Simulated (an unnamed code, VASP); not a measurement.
## VH2: VASP beside the unnamed code

```xyz
12
Lattice="4.2710 0.0000 0.0000 0.0000 4.2710 0.0000 0.0000 0.0000 4.2710" Properties=species:S:1:pos:R:3 pbc="T T T"
V     0.0000    0.0000    0.0000
V     0.0000    2.1355    2.1355
V     2.1355    0.0000    2.1355
V     2.1355    2.1355    0.0000
H     1.0677    1.0677    3.2032
H     3.2032    3.2032    1.0677
H     3.2032    1.0677    3.2032
H     1.0677    3.2032    1.0677
H     3.2032    3.2032    3.2032
H     1.0677    1.0677    1.0677
H     1.0677    3.2032    3.2032
H     3.2032    1.0677    1.0677
```

Alike in both runs: task electron localisation function; functional PBEsol; k mesh 6 × 6 × 6; occupations gaussian, width 0.05 eV; collinear spin, zero start.

|  | VASP | unnamed code |
| --- | --- | --- |
| version | VASP 6.6.1 | unnamed code |
| potentials or method | VASP PAW PBE potentials, release 64 (V_sv, H) | unnamed-code PAW |
| plane-wave cutoff (eV) | 520 | 420 |
| valence electrons in the cell | 60 | 60 |

The unnamed code gave:

| Property | Result |
| --- | --- |
| gap on the k mesh at the Fermi level (eV) | none |
| pressure (GPa) | -12.4 |
| net moment per atom (μB) | 0.00 |

Problem. What did VASP give for the same quantities?

Solution. gap on the k mesh at the Fermi level (eV): none; pressure (GPa): -12.3; net moment per atom (μB): 0.00.

A gap of «none» marks a metal or a gap that the smearing closes.

Caveats: the PAW data sets were made with another functional, which shifts forces and pressure a little (VASP); the PAW data sets come from PBE, with cores solved anew for the run's functional, which leaves a small shift of forces and pressure (unnamed code).

How long it took:

|  | VASP | unnamed code |
| --- | --- | --- |
| wall time | not given | 5.3 s |
| run on | 1 core | 4 threads |
| processor | Intel Xeon 6975P-C (Granite Rapids) | Intel Xeon Platinum 8488C (Sapphire Rapids) |
| launch command | `mpirun -np 1 vasp_std > vasp.out` | `dft run input.yaml --threads 4 --pin off --max-ram 11264MiB --backend cpu --events-out ev --progress --plain --runs-dir out` |

Each run was timed once on a shared host, so it is rough. A run may also have computed things that aren't shown. The unnamed code was a development build. These times show the scale of the cost.
